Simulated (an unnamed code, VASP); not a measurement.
One calculation of Al2O3, two programs

INCAR

```
PREC     = Accurate       # precision mode
ENCUT    = 520            # plane-wave cutoff, eV
EDIFF    = 1E-7           # SCF threshold, eV
ISMEAR   = -1             # smearing method
SIGMA    = 0.05           # smearing width, eV
LREAL    = F              # projectors in reciprocal space
LASPH    = T              # aspherical terms in the spheres
NELM     = 60             # most SCF steps
ALGO     = Normal         # electronic algorithm
ISIF     = 2              # what is computed and relaxed
LWAVE    = F              # write WAVECAR
LCHARG   = F              # write CHGCAR
GGA      = PE             # functional
NBANDS   = 35             # bands
```

The input KPOINTS:

```
regular mesh
0
Gamma
  7 7 7
```

The input POSCAR:

```
Al2O3
1.0
    2.3988000139      1.3849478338      4.4627087000
   -2.3988000139      1.3849478338      4.4627087000
    0.0000000000     -2.7698956675      4.4627087000
Al O
4 6
Direct
    0.6931981500      0.6931981500      0.6931981500
    0.3068018500      0.3068018500      0.3068018500
    0.5000000000      0.5000000000      0.5000000000
    0.0000000000      0.0000000000      0.0000000000
    0.1079725200      0.3960377100      0.7203614700
    0.2796385300      0.8920274800      0.6039622900
    0.6039622900      0.2796385300      0.8920274800
    0.3960377100      0.7203614700      0.1079725200
    0.7203614700      0.1079725200      0.3960377100
    0.8920274800      0.6039622900      0.2796385300
```

The input KPOINTS_OPT:

```
path GLB1,BZGX,QFP1Z,LP
20
line-mode
reciprocal
 0.0000000000  0.0000000000  0.0000000000  G
 0.5000000000  0.0000000000  0.0000000000  L

 0.5000000000  0.0000000000  0.0000000000  L
 0.5000000000  0.2308730922 -0.2308730922  B1

 0.7691269078  0.5000000000  0.2308730922  B
 0.5000000000  0.5000000000  0.5000000000  Z

 0.5000000000  0.5000000000  0.5000000000  Z
 0.0000000000  0.0000000000  0.0000000000  G

 0.0000000000  0.0000000000  0.0000000000  G
 0.3654365461  0.0000000000 -0.3654365461  X

 0.6345634539  0.3654365461  0.0000000000  Q
 0.5000000000  0.5000000000  0.0000000000  F

 0.5000000000  0.5000000000  0.0000000000  F
 0.6345634539  0.6345634539  0.2308730922  P1

 0.6345634539  0.6345634539  0.2308730922  P1
 0.5000000000  0.5000000000  0.5000000000  Z

 0.5000000000  0.0000000000  0.0000000000  L
 0.7691269078  0.3654365461  0.3654365461  P
```

Contents of input.yaml:

```yaml
crystal:
  lattice:
    - [2.3988000139, 1.3849478338, 4.4627087]
    - [-2.3988000139, 1.3849478338, 4.4627087]
    - [0.0, -2.7698956675, 4.4627087]
  atoms:
    - { symbol: Al, position: [0.69319815, 0.69319815, 0.69319815] }
    - { symbol: Al, position: [0.30680185, 0.30680185, 0.30680185] }
    - { symbol: Al, position: [0.5, 0.5, 0.5] }
    - { symbol: Al, position: [0.0, 0.0, 0.0] }
    - { symbol: O, position: [0.10797252, 0.39603771, 0.72036147] }
    - { symbol: O, position: [0.27963853, 0.89202748, 0.60396229] }
    - { symbol: O, position: [0.60396229, 0.27963853, 0.89202748] }
    - { symbol: O, position: [0.39603771, 0.72036147, 0.10797252] }
    - { symbol: O, position: [0.72036147, 0.10797252, 0.39603771] }
    - { symbol: O, position: [0.89202748, 0.60396229, 0.27963853] }
hamiltonian:
  xc: pbe
  pseudopotentials: { kind: paw }
kpoints:
  mp_grid: { grid: [7, 7, 7] }
  band_path:
    path:
      - [[0.0, 0.0, 0.0], [0.5, 0.0, 0.0], [0.5, 0.2308730922, -0.2308730922]]
      - [[0.7691269078, 0.5, 0.2308730922], [0.5, 0.5, 0.5], [0.0, 0.0, 0.0], [0.3654365461, 0.0, -0.3654365461]]
      - [[0.6345634539, 0.3654365461, 0.0], [0.5, 0.5, 0.0], [0.6345634539, 0.6345634539, 0.2308730922], [0.5, 0.5, 0.5]]
      - [[0.5, 0.0, 0.0], [0.7691269078, 0.3654365461, 0.3654365461]]
    npoints: 10
scf:
  occupations: { method: fermi_dirac, width: 0.05 }
  n_extra_bands: 25
output:
  forces: true
  stress: true
  eigenvalues: true
  fatbands: false
```

Measurements of this composition are mostly on another form, of space group No. 167.

Alike in both runs: task band structure; functional PBE; k mesh 7 × 7 × 7; occupations fermi-dirac, width 0.05 eV; no spin polarisation.

|  | VASP | unnamed code |
| --- | --- | --- |
| version | VASP 6.6.1 | unnamed code |
| potentials or method | VASP PAW PBE potentials, release 64 (Al, O) | unnamed-code PAW |
| plane-wave cutoff (eV) | 520 | 420 |
| valence electrons in the cell | 48 | 48 |

```csv
,VASP,unnamed code,unnamed code less VASP
gap on the k mesh at the Fermi level (eV),6.07,6.07,+0.001
least direct gap on the mesh (eV),6.09,6.09,+0.001
gap along the band path (eV),6.06,6.06,+0.002
pressure (GPa),8.0,8.0,+0.06
largest component of the traceless stress (GPa),0.23,0.16,-0.075
rms of the force components (eV/Å),0.111,0.112,+0.0006
```

Atom by atom the forces differ by 0.006 eV/Å (rms over components).

Caveats: the pressure holds a Pulay correction of +0.8 GPa for the finite cutoff (unnamed code). Expect the measured gap to be larger: semilocal functionals such as PBE lack the derivative discontinuity.

Cost of the runs:

|  | VASP | unnamed code |
| --- | --- | --- |
| wall time | not given | 6.8 s |
| run on | 1 core | 4 threads |
| processor | Intel Xeon 6975P-C (Granite Rapids) | Arm Neoverse V1 |
| launch command | `mpirun -np 1 vasp_std > vasp.out` | `dft run input.yaml --threads 4 --pin off --max-ram 11264MiB --backend cpu --events-out ev --progress --plain --runs-dir out` |

Each time is that of a single run on a shared host, so it is rough. A run may also have computed things that aren't shown. The unnamed code was a development build. These times show the scale of the cost.
